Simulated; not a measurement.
**AlH₃O₃: field gradients at two levels of theory**

Cell: a Materials Project structure (computed, not necessarily an observed phase).

Space group P-1 (No. 2); a = 5.0597, b = 6.2853, c = 7.0381 Å, α = 83.38°, β = 80.89°, γ = 81.41°.

| site | Wyckoff | site symmetry | x | y | z |
| --- | --- | --- | --- | --- | --- |
| Al1 | 2i | 1 | 0.0192 | 0.6651 | 0.3363 |
| Al2 | 2i | 1 | 0.5303 | 0.8352 | 0.1658 |
| H5 | 2i | 1 | 0.8803 | 0.9211 | 0.8787 |
| H6 | 2i | 1 | 0.3600 | 0.5200 | 0.1133 |
| H8 | 2i | 1 | 0.2192 | 0.2675 | 0.3219 |
| H9 | 2i | 1 | 0.2350 | 0.9717 | 0.6219 |
| H11 | 2i | 1 | 0.4044 | 0.6941 | 0.4990 |
| H14 | 2i | 1 | 0.2062 | 0.5407 | 0.8733 |
| O17 | 2i | 1 | 0.6994 | 0.1991 | 0.5834 |
| O18 | 2i | 1 | 0.1782 | 0.3783 | 0.4140 |
| O19 | 2i | 1 | 0.7541 | 0.5712 | 0.2171 |
| O21 | 2i | 1 | 0.2710 | 0.6684 | 0.0945 |
| O24 | 2i | 1 | 0.8125 | 0.9372 | 0.2686 |
| O26 | 2i | 1 | 0.3108 | 0.1028 | 0.1014 |

One atom of each set is listed.

First run. The numbers come from a DFT calculation (PBE, plane waves and PAW, scalar-relativistic, 420 eV cutoff, Γ-centred 5×4×4 k-points, Fermi–Dirac smearing 0.02 eV).

| site | V_zz (10²¹ V/m²) | η |
| --- | --- | --- |
| Al1 | -0.24 | 0.99 |
| Al2 | -0.69 | 0.76 |
| H5 | 3.51 | 0.02 |
| H6 | 3.96 | 0.03 |
| H8 | 3.56 | 0.05 |
| H9 | 3.29 | 0.04 |
| H11 | 3.78 | 0.00 |
| H14 | 3.66 | 0.07 |
| O17 | 10.89 | 0.30 |
| O18 | 11.36 | 0.54 |
| O19 | 11.82 | 0.55 |
| O21 | 11.71 | 0.25 |
| O24 | 9.98 | 0.54 |
| O26 | 10.48 | 0.38 |

Second run. The same atoms and settings, except that the gradients are read without the response of the frozen cores to their surroundings (frozen_core: stored), which the first run includes.

**Question.** Given the first result, estimate the second.

**Answer.** 

```csv
site,V_zz,η,change of V_zz
Al1,-0.26,0.46,-0.02
Al2,-0.77,0.77,-0.08
H5,3.51,0.02,0.00
H6,3.97,0.03,+0.01
H8,3.56,0.05,0.00
H9,3.29,0.04,0.00
H11,3.79,0.00,+0.01
H14,3.66,0.07,0.00
O17,11.19,0.30,+0.30
O18,11.67,0.54,+0.31
O19,12.14,0.55,+0.32
O21,12.02,0.25,+0.31
O24,10.26,0.54,+0.28
O26,10.77,0.38,+0.29
```

The largest change of V_zz is on O19, from 11.82 to 12.14. In per cent, |V_zz| changes by +12 on Al, 0 on H, +3 on O (all sites that start above 0.5). Where |V_zz| stays above 0.1, η moves most on Al1, from 0.99 to 0.46.

Timing: of two timed runs behind this (inputs of 28 atoms), the shorter needed 58 s of wall time and the longer 64 s, on one thread of Intel Xeon Platinum 8259CL (Skylake/Cascade Lake). Launch command: `dft run input.yaml --threads 1 --pin off --max-ram 2560MiB --backend cpu --events-out ev --progress --plain --runs-dir out`. The hosts were shared with other jobs. The program was a development build.
